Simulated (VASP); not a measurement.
# TiAs: equation of state with PBEsol

TiAs:

```xyz
4
Lattice="3.6802 0.0000 0.0000 -1.8401 3.1871 0.0000 0.0000 0.0000 6.0237" Properties=species:S:1:pos:R:3 pbc="T T T"
As    0.0000    2.1248    1.5059
As    1.8401    1.0624    4.5178
Ti    0.0000    0.0000    0.0000
Ti    0.0000    0.0000    3.0118
```

The cell is a database's computed one.

```
Program             : VASP 6.6.1
Task                : equation of state
Functional          : PBEsol
Potentials or basis : VASP PAW PBE potentials, release 64 (As, Ti_sv)
Cutoff              : 520 eV
k mesh              : 8 × 8 × 5
Occupations         : fermi-dirac, width 0.05 eV
Spin                : no spin polarisation
```

```json
{"Equilibrium volume": "17.21 Å³/atom", "Bulk modulus at fixed shape and positions": "129 GPa", "Pressure derivative of the bulk modulus": "4.3"}
```

Energy against volume, from the lowest point:
| volume (Å³/atom) | energy (meV/atom) |
| --- | --- |
| 16.603 | 8.88 |
| 16.957 | 1.28 |
| 17.310 | 0.00 |
| 17.663 | 4.39 |
| 18.017 | 13.86 |
| 18.370 | 27.89 |
| 18.723 | 46.02 |

All runs of the series together: 4.6 min on 1 thread of Intel(R) Xeon(R) Platinum 8559C (Emerald Rapids), on a shared host.

Caveat: the cell was scaled at fixed shape and fractional positions, which overstates the stiffness of a crystal with free parameters, most of all of layers and chains; the PAW data sets were made with another functional, which shifts forces and pressure a little.
